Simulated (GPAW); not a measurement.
The system is SiO2.

```
CELL_PARAMETERS angstrom
3.97557 2.29530 2.61654
-3.97557 2.29530 2.61654
0.00000 -4.59060 2.61654
ATOMIC_POSITIONS crystal
Si 0.28433 0.50000 0.71567
Si 0.50000 0.71567 0.28433
Si 0.71567 0.28433 0.50000
O 0.33352 0.66648 0.00000
O 0.66648 0.00000 0.33352
O 0.00000 0.33352 0.66648
O 0.69051 0.50000 0.30949
O 0.50000 0.30949 0.69051
O 0.30949 0.69051 0.50000
```

The cell comes from a database or a generator and needn't be the stable form of this composition.

* Program: GPAW 26.7.0
* Task: relaxation of cell and atoms
* Functional: PBE
* Dispersion: D3(op)
* Potentials or basis: GPAW PAW data sets (gpaw-data 1.2.1)
* Cutoff: 800 eV
* Basis: pw
* k mesh: 3 × 3 × 3
* Occupations: fermi-dirac, width 0.05 eV
* Spin: no spin polarisation

At the start: pressure 6.1 GPa; volume 15.92 Å³/atom.

**Question.** How do energy, volume and symmetry change on relaxing?

**Answer.** Over 12 steps the energy falls by 13.2 meV/atom and the volume is 16.33 Å³/atom (+2.6 %); space group R32 (No. 155, to 0.05 Å).

Step by step:
| step | energy change (eV) | largest force (eV/Å) | pressure (GPa) | volume (Å³) |
| --- | --- | --- | --- | --- |
| 1 | 0.0000 | 0.7430 | 6.11 | 143.26 |
| 2 | -0.0463 | 0.5049 | 4.84 | 143.67 |
| 3 | -0.1018 | 0.1401 | 1.45 | 144.90 |
| 4 | -0.1049 | 0.1583 | 1.16 | 145.09 |
| 5 | -0.1135 | 0.1013 | 0.25 | 145.88 |
| 6 | -0.1149 | 0.0609 | 0.22 | 146.05 |
| 7 | -0.1154 | 0.0588 | 0.30 | 146.12 |
| 8 | -0.1160 | 0.0520 | 0.35 | 146.21 |
| 9 | -0.1172 | 0.0791 | 0.35 | 146.45 |
| 10 | -0.1182 | 0.0642 | 0.23 | 146.75 |
| 11 | -0.1187 | 0.0229 | 0.07 | 146.92 |
| 12 | -0.1187 | 0.0026 | 0.01 | 146.93 |

Final structure:
```
Si O
1.0
     4.00090    2.30992    2.64976
    -4.00090    2.30992    2.64976
     0.00000   -4.61984    2.64976
Si O
3 6
Direct
  0.28391 0.50000 0.71609
  0.50000 0.71609 0.28391
  0.71609 0.28391 0.50000
  0.33005 0.66995 0.00000
  0.66995 0.00000 0.33005
  0.00000 0.33005 0.66995
  0.69340 0.50000 0.30660
  0.50000 0.30660 0.69340
  0.30660 0.69340 0.50000
```

Caveat: the k mesh is coarse; the real-space grid changes only in steps as the cell moves.

Cost: a run of the GPAW calculation behind this (9 atoms in its input) took 7.9 min (wall time) on one thread of Arm Neoverse V1. The host was shared with other jobs, which can slow a run.
